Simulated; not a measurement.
Crystal: ScS.

```xyz
2
Lattice="0.0000 2.5830 2.5830 2.5830 0.0000 2.5830 2.5830 2.5830 0.0000" Properties=species:S:1:pos:R:3 pbc="T T T"
Sc    2.5830    2.5830    2.5830
S     0.0000    0.0000    0.0000
```

* Program: an electronic-structure code
* Task: single point
* Functional: PBE
* Potentials or basis: all-electron LAPW, scalar-relativistic
* Cutoff: 221 eV (chosen from the basis error)
* Basis error allowed: 0.001 eV/atom
* k mesh: 9 × 9 × 9
* Occupations: fermi-dirac, width 0.05 eV
* Spin: no spin polarisation

On this cell: pressure 3.1 GPa; largest force zero by symmetry; band gap on the k mesh none (metal or under the smearing width).

The same run follows on a disturbed copy (atoms moved at random, drawn with an rms of 0.05 Å):

```
Sc S
1.0
     0.00000    2.58300    2.58300
     2.58300    0.00000    2.58300
     2.58300    2.58300    0.00000
Sc S
1 1
Cartesian
  2.6278 2.6161 2.5833
  0.0007 -0.0231 0.0113
```

Task: What changes?

Result: The energy (extrapolated to zero smearing) moves by +9.4 meV/atom; pressure 3.4 GPa; largest force 0.519 eV/Å; band gap on the k mesh none (metal or under the smearing width).

Forces in eV/Å, atoms in the order of the input:
```
Sc  -0.316 -0.404  0.078
S    0.316  0.404 -0.078
```

Stress tensor (GPa, compression positive):
```
 3.46 -0.07  0.02
-0.07  3.70  0.02
 0.02  0.02  3.09
```

Of two timed runs behind this (PBE single point; inputs of 2 atoms), the shorter needed 6 s of wall time and the longer 57 s, on one thread of Intel Xeon 6975P-C (Granite Rapids). Launch command: `dft run input.yaml --threads 1 --pin off --max-ram 2560MiB --backend cpu --events-out ev --progress --plain --runs-dir out`. The hosts were shared, and the program was a development build.
